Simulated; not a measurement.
Crystal: GaAs.

```
CELL_PARAMETERS angstrom
-2.47805 2.63170 1.48483
2.47805 -2.63170 1.48483
2.47805 2.63170 -1.48483
ATOMIC_POSITIONS crystal
As 0.95242 0.95242 0.00000
Ga 0.60206 0.10206 0.50000
```

Measurements of this composition are mostly on another form, of space group No. 216.

- Program: an electronic-structure code
- Task: relaxation of cell and atoms
- Functional: BLYP
- Dispersion: D3(BJ)
- Potentials or basis: built-in PAW
- Cutoff: 420 eV (not typed: the program's choice for these potentials)
- k mesh: 10 × 10 × 10
- Occupations: fermi-dirac, width 0.05 eV
- Spin: no spin polarisation

At the start: volume 19.37 Å³/atom.

Question: Where does the relaxation end?

Answer: It ends after 7 steps and the volume is 18.92 Å³/atom (-2.3 %); space group I-4m2 (No. 119, to 0.05 Å).

The path:
```tsv
step	energy change (eV)	largest force (eV/Å)	volume (Å³)
1	0.0000	0.0174	38.73
2	-0.0049	0.0423	37.84
3	-0.0116	0.0606	37.53
4	-0.0194	0.0139	37.71
5	-0.0196	0.0014	37.86
6	-0.0197	0.0013	37.85
7	-0.0195	0.0013	37.85
```

Final structure:
```xyz
2
Lattice="-2.5593 2.5618 1.4432 2.5593 -2.5618 1.4432 2.5593 2.5618 -1.4432" Properties=species:S:1:pos:R:3 pbc="T T T"
As    0.0000    0.0000    2.6075
Ga    0.0000    2.5618    0.4361
```

Caveat: the plane-wave basis is chosen anew once the cell has moved, so the energies of steps on either side of that aren't comparable; pairwise dispersion overbinds metals, which lowers pressure and volume; the PAW data sets come from PBE, with cores solved anew for the run's functional, which leaves a small shift of forces and pressure.

Time and hardware: the BLYP+D3(BJ) cell relaxation behind this (2 atoms in its input) needed 74 s of wall time on 2 threads of Arm Neoverse V1, with a peak memory of 0.45 GiB. Launch command: `dft run input.yaml --threads 2 --pin off --max-ram 5632MiB --backend cpu --events-out ev --progress --plain --runs-dir out`. The host was shared, so the time is rough. The program was a development build.
